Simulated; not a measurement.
# ErAs (Fm-3m): convergence with wavefunction cutoff

Aim: find how far wavefunction cutoff must go before the results for ErAs settle, at r2SCAN. This setting moves, with any that are tied to it; all else stays.

Everything below comes from runs of the program. Logs are shortened: lines on timing, memory, paths and dates and some standing lists are left out, and cuts for length are marked.

**1. The structure**

Symmetry: Fm-3m, No. 225, cubic system. Conventional cell: a = 5.732 Å, b = 5.732 Å, c = 5.732 Å, α = 90.00°, β = 90.00°, γ = 90.00°. Er (site symmetry m-3m) is surrounded by 6 As at 2.87 Å. As (site symmetry m-3m) is surrounded by 6 Er at 2.87 Å.

**2. With wavefunction cutoff 200 eV**

The input, input.yaml:

```yaml
crystal:
  lattice:
    - [0.0, 2.866, 2.866]
    - [2.866, 0.0, 2.866]
    - [2.866, 2.866, 0.0]
  atoms:
    - { symbol: Er, position: [0.0, 0.0, 0.0], spin: 3.0 }
    - { symbol: As, position: [0.5, 0.5, 0.5] }
hamiltonian:
  xc: r2scan
  pseudopotentials: { kind: paw }
magnetization:
  spin_polarized: true
kpoints:
  mp_grid: { grid: [7, 7, 7] }
scf:
  occupations: { method: methfessel_paxton, width: 0.1 }
output:
  forces: true
  stress: true
  eigenvalues: true
basis:
  ecutwfc: "200 eV"
```

Potentials or basis: built-in PAW.

Launch:

```sh
$ dft run input.yaml --threads 2 --pin off --max-ram 5632MiB --backend cpu --events-out ev --progress --plain --runs-dir out
```

Run time: 2.3 min. Hardware: 2 threads of Arm Neoverse V2, shared host; peak memory 0.84 GiB.

Results:

| Property | Result |
| --- | --- |
| Free energy | -16952.4483 eV |
| Pressure | 10.7 GPa |
| Band gap on the k mesh | none (metal or under the smearing width) |
| Net moment | 2.48 μB per cell |
| Absolute moment | 2.51 μB per cell |
| Site moments | Er +2.45; As +0.01 μB |

**3. With wavefunction cutoff 250 eV**

input.yaml, as its differences from that of step 2:

```diff
@@ -22,2 +22,2 @@
 basis:
-  ecutwfc: "200 eV"
+  ecutwfc: "250 eV"
```

Potentials or basis: built-in PAW.

Launch:

```sh
$ dft run input.yaml --threads 2 --pin off --max-ram 5632MiB --backend cpu --events-out ev --progress --plain --runs-dir out
```

Run time: 1.8 min. Hardware: 2 threads of Arm Neoverse V2, shared host; peak memory 0.96 GiB.

Results:

- Free energy: -16965.0322 eV
- Pressure: 3.6 GPa
- Band gap on the k mesh: none (metal or under the smearing width)
- Net moment: 2.89 μB per cell
- Absolute moment: 2.89 μB per cell
- Site moments: Er +2.83; As +0.02 μB

**4. With wavefunction cutoff 300 eV**

input.yaml, as its differences from that of step 3:

```diff
@@ -22,2 +22,2 @@
 basis:
-  ecutwfc: "250 eV"
+  ecutwfc: "300 eV"
```

Launch:

```sh
$ dft run input.yaml --threads 2 --pin off --max-ram 5632MiB --backend cpu --events-out ev --progress --plain --runs-dir out
```

Wall time 91 s (2 threads of Arm Neoverse V2, shared host); peak memory 0.81 GiB.

Results:

```
Free energy            : -16967.3958 eV
Pressure               : 1.4 GPa
Band gap on the k mesh : none (metal or under the smearing width)
Net moment             : 3.01 μB per cell
Absolute moment        : 3.01 μB per cell
Site moments           : Er +2.95; As -0.00 μB
```

**5. With wavefunction cutoff 350 eV**

input.yaml, as its differences from that of step 4:

```diff
@@ -22,2 +22,2 @@
 basis:
-  ecutwfc: "300 eV"
+  ecutwfc: "350 eV"
```

Launch:

```sh
$ dft run input.yaml --threads 2 --pin off --max-ram 5632MiB --backend cpu --events-out ev --progress --plain --runs-dir out
```

Wall time 2.2 min (2 threads of Arm Neoverse V2, shared host); peak memory 0.97 GiB.

Results:

| Property | Result |
| --- | --- |
| Free energy | -16967.6540 eV |
| Pressure | 1.3 GPa |
| Band gap on the k mesh | none (metal or under the smearing width) |
| Net moment | 3.01 μB per cell |
| Absolute moment | 3.03 μB per cell |
| Site moments | Er +2.97; As -0.01 μB |

**6. With wavefunction cutoff 400 eV**

input.yaml, as its differences from that of step 5:

```diff
@@ -22,2 +22,2 @@
 basis:
-  ecutwfc: "350 eV"
+  ecutwfc: "400 eV"
```

Potentials or basis: built-in PAW.

Launch:

```sh
$ dft run input.yaml --threads 2 --pin off --max-ram 5632MiB --backend cpu --events-out ev --progress --plain --runs-dir out
```

Run time: 44 s. Hardware: 2 threads of Arm Neoverse V2, shared host; peak memory 0.62 GiB.

It converged, with:

* Free energy: -16967.6530 eV
* Pressure: 1.2 GPa
* Band gap on the k mesh: none (metal or under the smearing width)
* Net moment: 3.02 μB per cell
* Absolute moment: 3.03 μB per cell
* Site moments: Er +2.98; As -0.01 μB

**7. With wavefunction cutoff 450 eV**

input.yaml, as its differences from that of step 6:

```diff
@@ -22,2 +22,2 @@
 basis:
-  ecutwfc: "400 eV"
+  ecutwfc: "450 eV"
```

Launch:

```sh
$ dft run input.yaml --threads 2 --pin off --max-ram 5632MiB --backend cpu --events-out ev --progress --plain --runs-dir out
```

It took 48 s on 2 threads of Arm Neoverse V2, shared host; peak memory 0.68 GiB.

It converged, with:

| Quantity | Value |
| --- | --- |
| Free energy | -16967.6561 eV |
| Pressure | 1.2 GPa |
| Band gap on the k mesh | none (metal or under the smearing width) |
| Net moment | 3.02 μB per cell |
| Absolute moment | 3.03 μB per cell |
| Site moments | Er +2.98; As -0.01 μB |

**8. With wavefunction cutoff 500 eV**

input.yaml, as its differences from that of step 7:

```diff
@@ -22,2 +22,2 @@
 basis:
-  ecutwfc: "450 eV"
+  ecutwfc: "500 eV"
```

Launch:

```sh
$ dft run input.yaml --threads 2 --pin off --max-ram 5632MiB --backend cpu --events-out ev --progress --plain --runs-dir out
```

It took 67 s on 2 threads of Arm Neoverse V2, shared host; peak memory 0.72 GiB.

Results (log left out):

| Item | Value |
| --- | --- |
| Free energy | -16967.6577 eV |
| Pressure | 1.2 GPa |
| Band gap on the k mesh | none (metal or under the smearing width) |
| Net moment | 3.02 μB per cell |
| Absolute moment | 3.03 μB per cell |
| Site moments | Er +2.98; As -0.01 μB |

**9. With wavefunction cutoff 600 eV**

input.yaml, as its differences from that of step 8:

```diff
@@ -22,2 +22,2 @@
 basis:
-  ecutwfc: "500 eV"
+  ecutwfc: "600 eV"
```

Potentials or basis: built-in PAW.

Launch:

```sh
$ dft run input.yaml --threads 2 --pin off --max-ram 5632MiB --backend cpu --events-out ev --progress --plain --runs-dir out
```

Run time: 84 s. Hardware: 2 threads of Arm Neoverse V2, shared host; peak memory 0.87 GiB.

It converged, with:

```
Free energy            : -16967.6590 eV
Pressure               : 1.2 GPa
Band gap on the k mesh : none (metal or under the smearing width)
Net moment             : 3.02 μB per cell
Absolute moment        : 3.03 μB per cell
Site moments           : Er +2.98; As -0.01 μB
```

**10. With wavefunction cutoff 800 eV**

input.yaml, as its differences from that of step 9:

```diff
@@ -22,2 +22,2 @@
 basis:
-  ecutwfc: "600 eV"
+  ecutwfc: "800 eV"
```

Potentials or basis: built-in PAW.

Launch:

```sh
$ dft run input.yaml --threads 2 --pin off --max-ram 5632MiB --backend cpu --events-out ev --progress --plain --runs-dir out
```

Output:

```text
Warning: RAYON_NUM_THREADS=2 ignored (pool sized by the plan → 2); use --threads N
Engine: dft, aarch64-unknown-linux-gnu
Pseudopotentials: kind: paw
Pseudopotential: Er, paw, valence charge 22, recommended cutoff 500 eV (meta_gga), Er.paw
Pseudopotential: As, paw, valence charge 15, recommended cutoff 500 eV (meta_gga), As.paw
Functional definition: r2SCAN
  parameter k0 = 0.174
  parameter k1 = 0.065
  parameter a1 = 4.9479
  exchange = r2scan_x(k0 = k0, k1 = k1, a1 = a1)
  correlation = r2scan_c
Crystal: 2 atoms, lattice volume = 47.082 Å³
Basis set: ecut = 800 eV, 2421 PW (Γ), exchange–correlation on 160×160×160 points (64 copies of the dense FFT grid, shifted against one another)
Bands: 24, of which v1, the nominal top of the filled ones, is band 19 counted from 1 (18 counted from 0)
Symmetry: 48 space group operations
Space group: Fm-3m (ITA 225), of the structure as read, at distance tolerance 3.6e-5 Å
Magnetic group: BNS 225.116 (UNI 1618), of the structure as read, at distance tolerance 3.6e-5 Å
k-points: 20 of 343
Non-local potential: Er, projectors of the file, l = 0: 3, l = 1: 2, l = 2: 2, l = 3: 3
Non-local potential: As, projectors of the file, l = 0: 2, l = 1: 2, l = 2: 3, l = 3: 1
PAW form: soft (Blöchl's): semilocal exchange-correlation on the pseudo side does not see the compensation charge
PAW frozen core: Er, regenerated for the run's functional (the file was generated under x = pbe(κ = 0.804, μ = 0.2195149727645171), c = pbe(β = 0.06672455060314922))
PAW frozen core: As, regenerated for the run's functional (the file was generated under x = pbe(κ = 0.804, μ = 0.2195149727645171), c = pbe(β = 0.06672455060314922))
PAW one-centre angular grid: Er, 2702 points (default); XC on 160 Gauss nodes
PAW one-centre angular grid: As, 590 points (default); XC on 160 Gauss nodes
Initial density: superposition of atomic densities (chi_scale 0.1, normalization cell, long waves kept (reshape's long-wave potential 0.00 eV rms))
Starting moments: Σ|m| = 3 μB on 1 of 2 sites
Initial wavefunctions: pseudopotential atomic-orbital guess
Functional: x = r2scan, c = r2scan; τ floored in thin density (d = 2e-4 eV/Å³)
SCF iter   1: F=—  HF=-16965.315046 eV  |F-HF|=—  |Δ(HF+E_count)|=         —  Δρ=2.92e-2 (↑2.85e-2 ↓2.92e-2)  dr2=1.92e0  dr2_τ=1.85e-2  dr2_m=1.74e-2  M=2.649 μB ∫|m|=2.649 μB  β_m=1.00  ethr=3.10e-3  ⟨swp⟩=5.5  Hψ=3703  notcnv=0
Mixer restart at iter 1: flushing history
preconditioner: auto → Kerker (q_TF=auto, 2.621 Å⁻¹)  [metal: Δε(μ)=0.013 eV  Ē_g=18.146 eV  σ=0.100 eV  W_gap=0.07  n_scr=14 (ndim 8)  ℏωp=32.0 eV  f_vac=0.000  D(μ)=23.17/eV (n_scr^D=644)]
spin=Collinear: Kerker preconditioning applied to the charge; magnetization (m = ρ↑ − ρ↓) channel mixes plain (no charge-response kernel on spin).
SCF iter   2: F=—  HF=-16965.453504 eV  |F-HF|=—  |Δ(HF+E_count)|=   1.38e-1  Δρ=1.97e-2 (↑1.88e-2 ↓1.97e-2)  dr2=6.41e-1  dr2_τ=4.11e-3  dr2_m=1.74e-2  M=2.654 μB ∫|m|=2.659 μB  β_m=1.00  ethr=3.10e-3  ⟨swp⟩=2.3  Hψ=1797  notcnv=0  defer=14  κ⁻¹=1.0e0(r=1)
SCF iter   3: F=—  HF=-16966.048119 eV  |F-HF|=—  |Δ(HF+E_count)|=   5.95e-1  Δρ=1.18e-2 (↑1.18e-2 ↓1.05e-2)  dr2=1.63e-1  dr2_τ=1.60e-3  dr2_m=3.62e-3  M=2.715 μB ∫|m|=2.730 μB  β_m=1.00  ethr=1.73e-3  ⟨swp⟩=3.0  Hψ=1833  notcnv=0  defer=13  κ⁻¹=1.1e-1(r=2)
[... 81 lines left out ...]
Symmetry: 6 space group operations
k-points: 60 of 343
iter 1 solved again at ethr=2.14e-11 eV; its pass at ethr=2.70e-6 eV (dr2=7.91e-9 eV) is discarded
SCF iter   1: F=-16967.667275 eV  HF=-16967.667275 eV  |F-HF|=3.62e-9  |Δ(HF+E_count)|=         —  Δρ=3.12e-6 (↑1.21e-6 ↓3.12e-6)  dr2=7.91e-9  dr2_τ=2.96e-11  dr2_m=4.80e-10  M=2.979 μB ∫|m|=3.007 μB  ethr=2.14e-11  ⟨swp⟩=1.0  Hψ=16603  notcnv=0
spin=Collinear: Kerker preconditioning applied to the charge; magnetization (m = ρ↑ − ρ↓) channel mixes plain (no charge-response kernel on spin).
SCF iter   2: F=-16967.667276 eV  HF=-16967.667276 eV  |F-HF|=1.19e-7  |Δ(HF+E_count)|=   4.10e-7  Δρ=8.11e-6 (↑2.73e-6 ↓8.11e-6)  dr2=1.39e-8  dr2_τ=7.48e-10  dr2_m=8.18e-9  M=2.979 μB ∫|m|=3.007 μB  ethr=2.70e-10  ⟨swp⟩=3.5  Hψ=16660  notcnv=0
an SCF along what the orbitals of the run's state read of its open shells (or to have them read: on a GPU, or by another smearing), with 42 of the crystal's symmetry operations given up (60 k-points in place of 20), reached no lower state that the run goes on to. This is no proof of a minimum
this state was not tested for a lower state beside it, because cold or Methfessel-Paxton smearing, or corrected tetrahedra, fill the levels in a way that the test cannot read (fill_not_monotonic; see scf.lower_state_search)
SCF converged after 9 iterations
Magnetization: 3.0172 μB (20.0086 up, 16.9914 down)
Absolute magnetization: 3.0275 μB (∫|ρ↑−ρ↓|, with the PAW one-centre terms)
Spin contamination: 0.0043 ħ² per cell (⟨S²⟩ above its minimum at these occupations)
Per-site moments (μB) at R_I (Å): [(2.981252877401632, 1.182225), (-0.005059551461667572, 1.182225)]
Free energy (F): -16967.659956 eV
Harris-Foulkes:  -16967.659956 eV  (|F-HF|=7.41e-8)
Internal energy: -16967.660152 eV  (E = F + TS)
E sigma→0 (E₀):  -16967.660005 eV
Entropy (-TS):   0.000196 eV (0.098 meV/atom)
Fermi energy:    12.731848 eV
Step filling:    the computed levels leave a gap of 0.1418 eV = 1.4 smearing widths at the electron count; against every level under it full and every level over it empty, smearing changes F+E_penalty+E_count by +0.242 meV and its σ→0 estimate by +0.193 meV
--- Per-component energies (eV) ---
  E_band       = -215.059415
  E_kinetic    = 491.949743
  E_local      = -5928.635851  (includes V_loc(G=0)·N_el)
  E_nonlocal   = -30.766913
  E_hartree    = 2733.359434
  E_xc         = -270.560507
  E_vxc        = -349.735647  (∫ρ·V_xc dr)
  E_paw        = -8975.708615  (= ΣΔE_a)
  E_vpaw       = 116.343842  (= ΣTr[D̂ρ^β])
  E_aug_tail   = -0.000003  (compensation charges beyond the density's cutoff)
  E_vtau       = 19.066191  (kinetic-family band-sum trace: ∫τ·v_τ [+ j·A + Jᵃ·Aᵃ] dr)
  E_ewald      = -4986.481312
  E_core_change = -0.816128  (= ΣΔE_core)
  E_smearing   = 0.000196  (= −TS)
  E_closure    = 0.000000  (closes the sum)
  Σ components = -16967.659956   (vs F -16967.659956, Δ=0.00e0)
--- Forces (eV/Å), atoms counted from 1 ---
  atom   1  Er    -0.00000000     0.00000000     0.00000000
  atom   2  As     0.00000000    -0.00000000    -0.00000000
  max |Σ_I F_I| component: 1.05e-30 eV/Å
--- Stress (GPa, compression-positive) ---
        1.157300      -0.000000      -0.000000
       -0.000000       1.157300       0.000000
        0.000000       0.000000       1.157300
  P = ⅓ Tr σ = 1.1573 GPa (11.573 kbar)
--- Band table (eV; the first three rows and the last of 48) ---
  k-point 0 ↑: bands = ["-39.8064", "-22.2186", "-22.2186", "-22.2019", "-22.2019", "-22.2019", "-12.8233", "-12.8233", "-12.8233", "1.0607", "6.9570", "6.9570", "6.9570", "8.1628", "8.1628", "8.1628", "8.2000", "13.4511", "13.4511", "13.4511", "14.5152", "14.5152", "14.5152", "15.3151"]
  k-point 1 ↑: bands = ["-39.8052", "-22.2189", "-22.2189", "-22.2018", "-22.2017", "-22.2017", "-12.8585", "-12.8250", "-12.8250", "1.3125", "6.9558", "6.9558", "6.9571", "8.1568", "8.1700", "8.1700", "8.2044", "11.7537", "12.4072", "12.4072", "14.9281", "14.9281", "15.0164", "16.6888"]
  k-point 2 ↑: bands = ["-39.8025", "-22.2196", "-22.2196", "-22.2017", "-22.2013", "-22.2013", "-12.9361", "-12.8290", "-12.8290", "1.9600", "6.9539", "6.9539", "6.9605", "8.1397", "8.1914", "8.1914", "8.2145", "9.6764", "11.2850", "11.2850", "15.5013", "15.8433", "15.8433", "18.9542"]
  k-point 23 ↓: bands = ["-38.1666", "-22.2208", "-22.2193", "-22.2031", "-22.2026", "-22.2017", "-11.8003", "-11.7969", "-11.7308", "2.5578", "9.3145", "9.3814", "9.3861", "9.4364", "9.8310", "10.2046", "10.8190", "13.0889", "13.1225", "13.2221", "15.6952", "17.0008", "17.6632", "18.5383"]
```

Wall time 1.7 min (2 threads of Arm Neoverse V2, shared host); peak memory 1.1 GiB.

Results:

```yaml
Free_energy: -16967.6600 eV
Pressure: 1.2 GPa
Band_gap_on_the_k_mesh: none (metal or under the smearing width)
Net_moment: 3.02 μB per cell
Absolute_moment: 3.03 μB per cell
Site_moments: Er +2.98; As -0.01 μB
```

**11. The series at a glance**

```tsv
wavefunction cutoff	energy less the tightest run, at zero smearing (meV/atom)	pressure (GPa)	absolute moment (μB)	SCF cycles	CPU time (s)	peak memory (GiB)
200 eV	7606.32	10.69	2.51	111	260	0.84
250 eV	1313.32	3.59	2.89	84	210	0.96
300 eV	132.08	1.37	3.01	80	180	0.81
350 eV	2.98	1.30	3.03	79	260	0.97
400 eV	3.49	1.17	3.03	59	85	0.62
450 eV	1.94	1.16	3.03	61	93	0.68
500 eV	1.14	1.16	3.03	61	130	0.72
600 eV	0.49	1.16	3.03	59	170	0.87
800 eV	0.00	1.16	3.03	59	200	1.1
```

Against the tightest run, the energy stays within 1 meV/atom from 600 eV on; the pressure stays within 0.1 GPa from 400 eV on; the absolute moment stays within 0.02 μB from 300 eV on. The tightest run that finished is the yardstick and may itself not be fully converged.

Caveats: the magnetic or orbital state may not be the lowest; spin-orbit coupling is left out, which moves the levels of the heavy elements; without U or exact exchange the f levels are misplaced, which can close gaps and shift moments and volumes; the PAW data sets come from PBE, with cores solved anew for the run's functional, which leaves a small shift of forces and pressure.
